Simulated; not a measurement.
Simulated. Plane-wave DFT: an element X is put into a periodic supercell of the crystal below and the atoms relax. X is one of the candidates, and is told by the neutral defect's formation energy over the elements (uncorrected), its moments where the run had spin, and its relaxed neighbours, eight at most.

```
cell
1.0
     0.0000    2.8289    2.8289
     2.8289    0.0000    2.8289
     2.8289    2.8289    0.0000
Ga As
1 1
Direct
  0.0000 0.0000 0.0000
  0.2500 0.2500 0.2500
```

| quantity | value |
| --- | --- |
| host atoms in supercell | 32 |
| functional | PBEsol |
| wave cutoff | 420 eV |
| k mesh | 2, 2, 2 |
| k shift | 0.5, 0.5, 0.5 mesh steps |
| gaussian smearing | 0.02 eV |
| start displacement | 0 angstrom |
| electrons started on | no chosen atoms |
| candidate elements | Ca, Sr, Y, La, Gd, Lu |
| found formation energy | 0.034 eV |
| found moment change of cell | 7 muB |
| found absolute moment of cell | 7.22 muB |
| found largest move from host sites | 0.267 angstrom |
| found added atom moment | 6.92 muB |

```
supercell vector  supercell times a (host cell vectors)  supercell times b (host cell vectors)  supercell times c (host cell vectors)
               A                                     -1                                      3                                     -1
               B                                     -1                                     -1                                     -1
               C                                     -1                                     -1                                      3
```

```json
{"change element": "X", "change kind": "on Ga", "change place a (host cell vectors)": "-1", "change place b (host cell vectors)": "0", "change place c (host cell vectors)": "1"}
```

| found neighbour element | found neighbour distance (angstrom) |
| --- | --- |
| As | 2.717 |
| As | 2.717 |
| As | 2.717 |
| As | 2.717 |

Task: Which element is X?

Result: Gd.

Caveats: the atoms kept the symmetry of the start, so a distorted state could lie lower; the supercell is small.

Timing: 4 timed runs behind this (inputs of 2 to 32 atoms) needed 1.9 s to 2.6 min of wall time each, on 8 threads of Arm Neoverse V1. Of these: PBEsol cell relaxation (2 atoms), 3.5 s; PBEsol single point (32 atoms), 16 s; PBEsol relaxation (32 atoms), 2.6 min. Launch command: `dft run input.yaml --threads 8 --pin off --max-ram 16384MiB --backend cpu --events-out ev --progress --plain --runs-dir out`. The times give a sense of scale, and aren't a controlled comparison. The machines were shared, so the times are rough. The program was a development build.
